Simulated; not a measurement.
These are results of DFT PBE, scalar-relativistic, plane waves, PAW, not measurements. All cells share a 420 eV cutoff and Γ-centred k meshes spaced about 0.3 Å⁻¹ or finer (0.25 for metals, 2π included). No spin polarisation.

Relaxed forms of BaNaH3Pd:

Cell 1.

Space group P6_3/mmc (No. 194). a = 6.087 Å, b = 6.087 Å, c = 6.126 Å, α = 90.00°, β = 90.00°, γ = 120.00°
```json
{"atom": "Na", "site": "2a", "symmetry": "-3m.", "x": "0.0000", "y": "0.0000", "z": "0.0000"}
{"atom": "Ba", "site": "2d", "symmetry": "-6m2", "x": "0.6667", "y": "0.3333", "z": "0.2500"}
{"atom": "H", "site": "6h", "symmetry": "mm2", "x": "0.1686", "y": "0.3373", "z": "0.2500"}
{"atom": "Pd", "site": "2c", "symmetry": "-6m2", "x": "0.3333", "y": "0.6667", "z": "0.2500"}
```

Cell 2.

Space group Cmcm (No. 63). a = 3.810 Å, b = 11.565 Å, c = 9.115 Å, α = 90.00°, β = 90.00°, γ = 90.00°
```csv
atom,site,symmetry,x,y,z
Na,4a,2/m..,0.0000,0.0000,0.0000
Ba,4c,m2m,0.5000,0.2237,0.2500
H,8f,m..,0.0000,0.3471,0.0899
H,4c,m2m,0.5000,0.4947,0.2500
Pd,4c,m2m,0.0000,0.4410,0.2500
```

Cell 3.

Space group Pmmn:1 (No. 59). a = 4.347 Å, b = 5.607 Å, c = 8.321 Å, α = 90.00°, β = 90.00°, γ = 90.00°
```json
{"atom": "Na", "site": "2b", "symmetry": "mm2", "x": "0.5000", "y": "0.0000", "z": "0.9818"}
{"atom": "Ba", "site": "2a", "symmetry": "mm2", "x": "0.0000", "y": "0.0000", "z": "0.3712"}
{"atom": "H", "site": "4e", "symmetry": "m..", "x": "0.0000", "y": "0.7038", "z": "0.7775"}
{"atom": "H", "site": "2b", "symmetry": "mm2", "x": "0.5000", "y": "0.0000", "z": "0.5828"}
{"atom": "Pd", "site": "2a", "symmetry": "mm2", "x": "0.0000", "y": "0.0000", "z": "0.7573"}
```

Cell 4.

Space group P4mm (No. 99). a = 4.063 Å, b = 4.063 Å, c = 5.975 Å, α = 90.00°, β = 90.00°, γ = 90.00°
```csv
atom,site,symmetry,x,y,z
Na,1b,4mm,0.5000,0.5000,0.7831
Ba,1a,4mm,0.0000,0.0000,0.2105
H,2c,2mm.,0.5000,0.0000,0.6655
H,1b,4mm,0.5000,0.5000,0.1694
Pd,1a,4mm,0.0000,0.0000,0.6818
```

Task: How do gap and energy differ between these forms?

Result: Gaps on the mesh: 1.49 eV for cell 1, 0.98 eV for cell 2, 0.46 eV for cell 3, none for cell 4. Lowest in energy is cell 1; cell 3 lies 72 meV/atom higher, cell 2 lies 112 meV/atom higher and cell 4 lies 220 meV/atom higher. The lowest form also has the widest gap. Counting H atoms around Ba, Na and Pd (those within 1.25 times the shortest such distance or 1.15 times the sum of covalent radii, 1.27 where that leaves under three; a plus sign parts nearer from farther groups): cell 1 (P6_3/mmc, 16.4 Å³/atom) has Ba 6+6, Na 6, Pd 3; cell 2 (Cmcm, 16.7 Å³/atom) has Ba 4+5, Na 2+4, Pd 2+2; cell 3 (Pmmn, 16.9 Å³/atom) has Ba 8, Na 2, Pd 2; cell 4 (P4mm, 16.4 Å³/atom) has Ba 4+4, Na 5, Pd 4.

Gaps are read on each cell's k mesh and can be smaller between its points; Kohn–Sham gaps at this level usually fall short of measured ones, and a small gap can close altogether. With hydrogen, zero-point motion can shift such differences by 10 meV/atom or more. Trial moments fell under 0.15 μB along the way in P4mm; another start might hold them. With atoms moved at random, cell 2 and cell 3 went lower on a coarse mesh, which no converged run confirmed. Other cells relaxed within their symmetry can be saddle points. Some structure types and database cells were kept out of the candidates from the start, so a known form may be missing.

Wall times, where recorded: PBE single point (6 atoms), 17 s; PBE cell relaxation (4 runs, 6 to 12 atoms), 33 s to 5.5 min each. They ran on one thread of Intel Xeon Platinum 8488C (Sapphire Rapids). Launch command: `dft run input.yaml --threads 1 --pin off --max-ram 2560MiB --backend cpu --events-out ev --progress --plain --runs-dir out`. This isn't a like-for-like benchmark. The hosts were shared, and the program was a development build.
